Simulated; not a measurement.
**CuCl: electron density at the nuclei under pressure**

```
CELL_PARAMETERS angstrom
3.91000 0.00000 0.00000
-1.95500 3.38616 0.00000
0.00000 0.00000 6.42000
ATOMIC_POSITIONS crystal
Cu 0.33333 0.66667 0.00000
Cu 0.66667 0.33333 0.50000
Cl 0.33333 0.66667 0.38500
Cl 0.66667 0.33333 0.88500
```

Atoms are numbered in the order listed.

The cell comes from COD entry 9008865, which wasn't checked; take it as a given geometry.

Computed with an electronic-structure code, DFT, PBEsol, all-electron PAW with datasets made for the crystal, scalar-relativistic.

Settings: a Γ-centred 12×12×7 k mesh, Fermi–Dirac smearing of 0.03 eV, cutoff 280 eV (chosen by the program for this cell), no spin polarisation.

The contact density is the mean electron density over the nuclear volume; its changes follow the s electrons' response to bonding and compression. Changes below are taken from the unscaled cell, where it is 147298 e/Å³ at Cu1, 24042.4 e/Å³ at Cl3.


```csv
V/V(cell),P (GPa),Δρ(0) Cu1 (e/Å³),Δρ(0) Cl3 (e/Å³),Vzz Cu1 (10²¹ V/m²),Vzz Cl3 (10²¹ V/m²)
0.9800,-5.3,0.68,-0.15,0.93,-1.00
0.9900,-5.6,0.34,-0.08,0.92,-1.02
1.0000,-5.9,0.00,0.00,0.91,-1.03
1.0100,-6.2,-0.32,?,0.89,-1.05
1.0200,-6.4,-0.64,?,0.88,-1.06
1.0400,-6.9,-1.26,0.28,0.85,-1.09
1.0600,-7.3,-1.86,?,0.83,-1.12
```

Fill in "Δρ(0) Cl3 (e/Å³)" for the row "1.0100".

0.07.

Give the missing entry: row "1.0200", column "Δρ(0) Cl3 (e/Å³)".

0.15.

Fill in "Δρ(0) Cl3 (e/Å³)" for the row "1.0600".

0.41.

The datasets are made afresh for each cell, so very small changes are uncertain.

Run times: 7 timed runs behind this (inputs of 4 atoms) took 47 to 77 s of wall time each (median 49 s), on one thread of Arm Neoverse V2. Launch command: `dft run input.yaml --threads 1 --pin off --max-ram 6144MiB --backend cpu --events-out ev --progress --plain --runs-dir out`. The hosts were shared, so the times are rough. The program was a development build.
